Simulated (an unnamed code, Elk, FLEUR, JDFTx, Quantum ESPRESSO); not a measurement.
Equation of state of InP under LDA

The structure is cubic, space group F-43m (No. 216). The conventional cell has a = 5.861 Å, b = 5.861 Å, c = 5.861 Å, α = 90.00°, β = 90.00°, γ = 90.00°. Around In (site symmetry -43m) lie 4 P at 2.54 Å. Around P (site symmetry -43m) lie 4 In at 2.54 Å.

The cell was scaled at fixed shape and fractions and run with JDFTx, PseudoDojo-SR-LDA-0.4.1-standard with smoothed tails, cutoff 952 eV; LDA, k mesh 8 × 8 × 8 on the cell of 2 atoms, fermi-dirac occupations of 0.05 eV, no spin polarisation, no spin-orbit coupling. Energies are those that the program minimises, any entropy of the smearing included.

```csv
V (Å³/atom),energy over the lowest row (meV/atom)
23.6566,10.16
24.1600,?
24.6633,0.00
25.1666,2.08
25.6700,8.25
26.1733,18.05
26.6766,31.08
```

Fit the third-order Birch-Murnaghan form, give V0, B0 and B′, and predict the energy left open.

With y = (V0/V)^(2/3), E = E0 + (9 V0 B0/16) [(y - 1)³ B′ + (y - 1)² (6 - 4y)]. Least squares through the rows shown give V0 = 24.6765 Å³/atom, E0 = 0.00 meV, B0 = 71.28 GPa (1 eV/Å³ = 160.218 GPa) and B′ = 4.72, with a largest miss of 0.01 meV. At V = 24.1600 the form with these constants gives 2.50 meV; the run gave 2.51 meV an atom. Other set-ups at this level, from all their volumes (Å³/atom, GPa): Elk, all-electron APW+lo, large basis: V0 24.735, B0 71.2; FLEUR, all-electron, FLAPW: V0 24.715, B0 71.34; the unnamed code, all-electron LAPW, scalar-relativistic: V0 24.726, B0 71.26; Quantum ESPRESSO, PseudoDojo 0.4.1 SR LDA standard: V0 24.674, B0 71.3. Measured volume: 25.26 Å³/atom (pmc:5775340, doi:10.1038/s41598-018-19679-2), so the fit lies -2.3 % from it. The runs are for a static lattice.

Wall-clock times with 2 atoms in the input, where recorded: LDA equation of state in the unnamed code, 2.8 min on one thread of Intel Xeon at 2.5 GHz (Skylake/Cascade Lake). The hosts were shared with other jobs. The unnamed code was a development build. The version of Quantum ESPRESSO was 7.5.
